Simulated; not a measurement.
Input of a run:

input.yaml

```yaml
crystal:
  lattice:
    - [3.3602384583, 0.0, 0.0]
    - [-1.6801192292, 2.9100518677, 0.0]
    - [0.0, 0.0, 23.86942]
  atoms:
    - { symbol: Te, position: [0.338268, 0.657874, 0.37224] }
    - { symbol: Te, position: [0.33451, 0.662782, 0.531025] }
    - { symbol: Mo, position: [0.648007, 0.313044, 0.450404] }
    - { symbol: Mo, position: [0.324582, 0.67161, 0.149333] }
    - { symbol: S, position: [0.660434, 0.327901, 0.212579] }
    - { symbol: S, position: [0.670804, 0.351936, 0.088294] }
hamiltonian:
  xc: pbe
  pseudopotentials: { kind: paw }
kpoints:
  mp_grid: { grid: [9, 9, 2] }
scf:
  occupations: { method: fermi_dirac, width: 0.05 }
output:
  forces: true
  stress: true
  eigenvalues: true
  write_density: true
  write_potential: true
  elf: true
  volumetric_format: npy
```

Potentials or basis: built-in PAW.

The run is started by

```console
$ dft run input.yaml --threads 2 --pin off --max-ram 5120MiB --backend cpu --events-out ev --progress --plain --runs-dir out
```

(1) Predict the band gap on the k mesh.

(2) What does it give for the largest force?

## Answers

(1) none (metal or under the smearing width).

(2) 1.051 eV/Å.

Run time: the PBE single point behind this (6 atoms in its input) took 40 s (wall time) on 2 threads of AMD EPYC 7B13 (Zen 3), with a peak memory of 0.92 GiB. The host was shared, so the time is rough. The program was a development build.
